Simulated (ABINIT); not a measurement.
The system is NbC (Niobocarbide).

```
Nb C
1.0
     0.00000    2.23455    2.23455
     2.23455    0.00000    2.23455
     2.23455    2.23455    0.00000
Nb C
1 1
Direct
  0.00000 0.00000 0.00000
  0.50000 0.50000 0.50000
```

Program: ABINIT 10.8.3 (patched build). Alike in all runs: cell as given; smearing fermi-dirac 0.05 eV.

Order these runs on this cell by their pressure, lowest first.
A. level r2SCAN; potentials or basis JTH PAW PBE v2.0; spin off; k mesh 8 × 8 × 8; cutoff (eV) 653; fine-grid cutoff 1251.72 eV
B. level BLYP; potentials or basis JTH PAW PBE v2.0; spin SOC, no magnetisation; k mesh 10 × 10 × 10; cutoff (eV) 544; fine-grid cutoff 1088.46 eV
C. level LDA; potentials or basis JTH PAW LDA v2.0; spin off; k mesh 8 × 8 × 8; cutoff (eV) 544; fine-grid cutoff 1088.46 eV

C (-9.5 GPa), A (3.9 GPa), B (13.4 GPa).

Caveats: the PAW data sets were made with another functional, which shifts forces and pressure a little (some runs).

Runs at the PBE level aren't shown here.

Wall times with 2 atoms in the input: LDA single point, 9.4 s; r2SCAN single point, 51 s; BLYP band structure with spin-orbit coupling, 3 min. They ran on one thread of Arm Neoverse V1. Launch command: `abinit run.abi > log 2>&1`. This isn't a like-for-like benchmark. The hosts were shared with other jobs.
